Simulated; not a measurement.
**Settings compared: HgI**

Launch command:

```bash
dft run input.yaml --threads 1 --pin off --max-ram 2560MiB --backend cpu --events-out ev --progress --plain --runs-dir out
```

Input:

```yaml
crystal:
  lattice:
    - [0.0, 4.882429, 0.0]
    - [4.882429, 0.0, 0.0]
    - [2.441214, 2.441214, -5.806695]
  atoms:
    - { symbol: Hg, position: [0.11118, 0.11118, 0.77764] }
    - { symbol: Hg, position: [0.88882, 0.88882, 0.22236] }
    - { symbol: I, position: [0.34524, 0.34524, 0.30952] }
    - { symbol: I, position: [0.65476, 0.65476, 0.69048] }
  symmetry: { tolerance: 0.0003 }
kpoints:
  mp_grid: { grid: [4, 4, 4], shift: [0, 0, 0] }
magnetization:
  spin_polarized: false
scf:
  occupations: { method: fermi_dirac }
hamiltonian:
  pseudopotentials: { kind: paw }
  xc: pbe
basis:
  ecutwfc: 420
output:
  forces: true
  stress: true
  eigenvalues: true
  write_density: true
  write_potential: true
  elf: true
  volumetric_format: npy
relax:
  max_steps: 40
  cell: {}
```

Origin of the cell: a database entry, scaled a little.

The smearing width isn't typed, so it takes its default of 0.1 eV.

Output of this run (shortened):

```
Pseudopotentials: kind: paw
Pseudopotential: Hg, paw, valence charge 20, recommended cutoff 420 eV (normal), Hg.paw
Pseudopotential: I, paw, valence charge 17, recommended cutoff 420 eV (normal), I.paw
Functional definition: PBE
  exchange = pbe_x(kappa = kappa, mu = beta*pi^2/3)
  correlation = pbe_c(beta = beta)
Crystal: 4 atoms, lattice volume = 138.421 Å³
Basis set: ecut = 420 eV, 2679 PW (Γ), exchange–correlation on 72×72×96 points (8 copies of the dense FFT grid, shifted against one another)
Bands: 45, of which v1, the nominal top of the filled ones, is band 37 counted from 1 (36 counted from 0)
Symmetry: 16 space group operations
Space group: I4/mmm (ITA 139), of the structure as read, at distance tolerance 1.6e-3 Å
k-points: 13 of 64
[… 4 lines left out …]
Initial density: superposition of atomic densities (neutral atoms: chi_scale 0, normalization atom), corrected by the library's trained network
Functional: x = pbe(κ = 0.804, μ = 0.219515), c = pbe(β = 0.066725)
SCF iter   1: F=—  HF=-42653.645260 eV  Δρ=8.79e-4  dr2=1.54e-3  defer=8
SCF iter   2: F=—  HF=-42653.646562 eV  Δρ=4.93e-4  dr2=2.32e-4  defer=8
SCF iter   3: F=—  HF=-42653.646666 eV  Δρ=2.71e-4  dr2=7.36e-5  defer=8
SCF iter   4: F=—  HF=-42653.646733 eV  Δρ=3.51e-5  dr2=1.64e-6  defer=8
SCF iter   5: F=—  HF=-42653.646733 eV  Δρ=1.28e-5  dr2=3.63e-7  defer=8
SCF iter   6: F=-42653.646734 eV  HF=-42653.646734 eV  Δρ=4.12e-6  dr2=3.33e-8
relax step   1: F+E_penalty+E_count = -42653.646734 eV  Δ(F+E_penalty+E_count) = +0.000e0 eV  max|allowed force component| = 3.924e-1 eV/Å  Δτ_max = 0.0000 Å  P = +3.069 GPa  Ω = 138.421 Å³ […]
relax step   2: F+E_penalty+E_count = -42653.766885 eV  Δ(F+E_penalty+E_count) = -1.202e-1 eV  max|allowed force component| = 2.850e-1 eV/Å  Δτ_max = 0.0252 Å  P = -0.278 GPa  Ω = 155.704 Å³ […]
relax step   3: F+E_penalty+E_count = -42653.781069 eV  Δ(F+E_penalty+E_count) = -1.418e-2 eV  max|allowed force component| = 4.997e-2 eV/Å  Δτ_max = 0.0162 Å  P = -0.077 GPa  Ω = 157.224 Å³ […]
relax step   4: F+E_penalty+E_count = -42653.784512 eV  Δ(F+E_penalty+E_count) = -3.443e-3 eV  max|allowed force component| = 8.719e-2 eV/Å  Δτ_max = 0.0136 Å  P = +0.108 GPa  Ω = 158.908 Å³ […]
relax step   5: F+E_penalty+E_count = -42653.779991 eV  Δ(F+E_penalty+E_count) = +4.521e-3 eV  max|allowed force component| = 1.545e-1 eV/Å  Δτ_max = 0.0590 Å  P = +0.232 GPa  Ω = 163.510 Å³ […]
relax step   6: F+E_penalty+E_count = -42653.786105 eV  Δ(F+E_penalty+E_count) = -1.593e-3 eV  max|allowed force component| = 2.015e-2 eV/Å  Δτ_max = 0.0128 Å  P = +0.002 GPa  Ω = 161.407 Å³ […]
relax step   7: F+E_penalty+E_count = -42653.786152 eV  Δ(F+E_penalty+E_count) = -4.639e-5 eV  max|allowed force component| = 4.687e-4 eV/Å  Δτ_max = 0.0056 Å  P = +0.003 GPa  Ω = 161.840 Å³ […]
relax step   8: F+E_penalty+E_count = -42653.789432 eV  Δ(F+E_penalty+E_count) = -3.281e-3 eV  max|allowed force component| = 7.021e-4 eV/Å  Δτ_max = 0.0000 Å  P = +0.013 GPa  Ω = 161.840 Å³  stress off target by 2.11e-2 GPa […]
SCF 8 converged in 8 iterations: F = -42653.789432 eV  dr2 = 7.07e-12
basis re-selected at this cell: Δ(F+E_penalty+E_count) = -3.281e-3 eV, ΔP = +0.010 GPa vs the last step (what re-selecting the basis moved, of the pressure what is left beyond the Pulay corre […]
SCF converged after 8 iterations
Free energy (F): -42653.789432 eV
Harris-Foulkes:  -42653.789432 eV  (|F-HF|=7.28e-12)
Internal energy: -42653.789371 eV  (E = F + TS)
E sigma→0 (E₀):  -42653.789402 eV
Entropy (-TS):   -0.000061 eV (-0.015 meV/atom)
Fermi energy:    6.144855 eV
--- Per-component energies (eV) ---
  E_band       = -1861.460933
  E_kinetic    = 1582.989607
  E_local      = -11266.405382  (includes V_loc(G=0)·N_el)
  E_nonlocal   = -36.316325
  E_hartree    = 5176.804176
  E_xc         = -694.826318
  E_vxc        = -778.609339  (∫ρ·V_xc dr)
  E_paw        = -29521.641457  (= ΣΔE_a)
  E_vpaw       = -1716.729737  (= ΣTr[D̂ρ^β])
  E_aug_tail   = 0.001842  (compensation charges beyond the density's cutoff)
  E_ewald      = -7894.395514
  E_smearing   = -0.000061  (= −TS)
  Σ components = -42653.789432   (vs F -42653.789432, Δ=0.00e0)
--- Forces (eV/Å), atoms counted from 1 ---
  atom   1  Hg    -0.000000    -0.000000    -0.000474
  atom   2  Hg     0.000000     0.000000     0.000474
  atom   3  I     -0.000000    -0.000000    -0.000702
  atom   4  I      0.000000     0.000000     0.000702
  max |Σ_I F_I| component: 1.73e-18 eV/Å
--- Stress (GPa, compression-positive) ---
        0.021105      -0.000000      -0.000000
       -0.000000       0.021105      -0.000000
       -0.000000      -0.000000      -0.003952
  P = ⅓ Tr σ = 0.0128 GPa (0.128 kbar)
--- Relaxed structure (7 steps of the walk, 6 accepted, 1 SCFs on fresh bases) ---
  F+E_penalty+E_count = -42653.789432 eV   max|allowed force component| = 7.021e-4 eV/Å   (the final SCF, on the basis selected at the relaxed cell)
  cell:  # Å, volume = 161.8400 Å³
    - [-4.824e-15, 5.235851, -2.254e-7]
    - [5.235851, -4.824e-15, -2.254e-7]
    - [2.617925, 2.617925, -5.903524]
  atoms:
    - { symbol: Hg, position: [0.112174, 0.112174, 0.775653] }
    - { symbol: Hg, position: [0.887826, 0.887826, 0.224347] }
    - { symbol: I, position: [0.345202, 0.345202, 0.309596] }
    - { symbol: I, position: [0.654798, 0.654798, 0.690404] }
```

The same input was run again with these changes:

1. `basis.ecutrho_ratio` default → 9; `scf.mixing.algorithm` default → anderson; `scf.mixing.beta` default → 0.05; `scf.mixing.ndim` default → 16
2. `scf.initial_density.chi_scale` default → 0.3
3. `hamiltonian.pseudopotentials` { kind: paw } → { kind: paw, source: jth }; `kpoints.mp_grid.grid` [4, 4, 4] → [2, 2, 2]
4. `crystal.atoms[0].symbol` Hg → Xx; `scf.max_iter` default → 100

```json
{"run": "base", "end": "converged", "SCF iterations": "51", "volume (Å³/atom)": "40.46", "max force component (eV/Å)": "0.001", "moment (μB)": "–", "ΔE(σ→0) (meV/atom)": "0"}
{"run": "1", "end": "converged", "SCF iterations": "96", "volume (Å³/atom)": "40.46", "max force component (eV/Å)": "0.001", "moment (μB)": "–", "ΔE(σ→0) (meV/atom)": "0.02"}
{"run": "2", "end": "converged", "SCF iterations": "61", "volume (Å³/atom)": "40.46", "max force component (eV/Å)": "0.001", "moment (μB)": "–", "ΔE(σ→0) (meV/atom)": "0.00"}
{"run": "3", "end": "converged", "SCF iterations": "43", "volume (Å³/atom)": "39.32", "max force component (eV/Å)": "0.006", "moment (μB)": "–", "ΔE(σ→0) (meV/atom)": "–"}
{"run": "4", "end": "input refused", "SCF iterations": "0", "volume (Å³/atom)": "–", "max force component (eV/Å)": "–", "moment (μB)": "–", "ΔE(σ→0) (meV/atom)": "–"}
```

Energies are compared only where functional, datasets, charge and starting cell are the same.

Not properties of the system: run 3 (too coarse or loose: `kpoints.mp_grid.grid` = [2, 2, 2]).

Caveats of the base run: no spin-orbit coupling, though heavy elements are present; the relaxation held the start's symmetry, so the end may be a saddle point.

Run 3: the cutoff lies below the datasets' advice.

Time of the base run: 36 s of wall time on 1 CPU thread(s) of a shared host, from the program's own first density.
